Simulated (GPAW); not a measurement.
## Sn2Ir: band structure with PBEsol

Sn2Ir:

```
CELL_PARAMETERS angstrom
0.00000 3.16900 3.16900
3.16900 0.00000 3.16900
3.16900 3.16900 0.00000
ATOMIC_POSITIONS crystal
Ir 0.00000 0.00000 0.00000
Sn 0.75000 0.75000 0.75000
Sn 0.25000 0.25000 0.25000
```

```yaml
Program: GPAW 26.7.0
Task: band structure
Functional: PBEsol
Potentials_or_basis: PAW data sets generated in the run's folder for this functional
Cutoff: 600 eV
Basis: pw
k_mesh: 7 × 7 × 7
Occupations: fermi-dirac, width 0.05 eV
Spin: no spin polarisation
Maxiter: 150
Band_path: GXWKGLUWLK,UX
Band_points: 60
```

| Quantity | Value |
| --- | --- |
| Pressure | -0.4 GPa |
| Band gap along the path | none (metal or under the smearing width) |

Levels at the corners of the path, in eV from the Fermi level:
| point | band 20 | band 21 | band 22 | band 23 | band 24 | band 25 |
| --- | --- | --- | --- | --- | --- | --- |
| Γ | -2.13 | 3.62 | 3.62 | 3.62 | 3.94 | 3.94 |
| X | -2.47 | -2.16 | -1.97 | 1.32 | 3.35 | 8.20 |
| W | -2.45 | -2.01 | -0.81 | 3.41 | 3.41 | 5.51 |
| K | -2.17 | -1.51 | -1.18 | 1.90 | 4.70 | 5.64 |
| Γ | -2.13 | 3.62 | 3.62 | 3.62 | 3.94 | 3.94 |
| L | -2.05 | -0.04 | -0.04 | 1.30 | 2.64 | 4.18 |
| U | -2.17 | -1.51 | -1.18 | 1.90 | 4.70 | 5.64 |
| W | -2.45 | -2.01 | -0.81 | 3.41 | 3.41 | 5.51 |
| L | -2.05 | -0.04 | -0.04 | 1.30 | 2.64 | 4.18 |
| K | -2.17 | -1.51 | -1.18 | 1.90 | 4.70 | 5.64 |
| U | -2.17 | -1.51 | -1.18 | 1.90 | 4.70 | 5.64 |
| X | -2.47 | -2.16 | -1.97 | 1.32 | 3.35 | 8.20 |

It took 2.2 min on 1 thread of Arm Neoverse V1, with other jobs on the host, peak memory 0.36 GiB.

Caveat: spin-orbit coupling is left out, which moves the levels of the heavy elements.
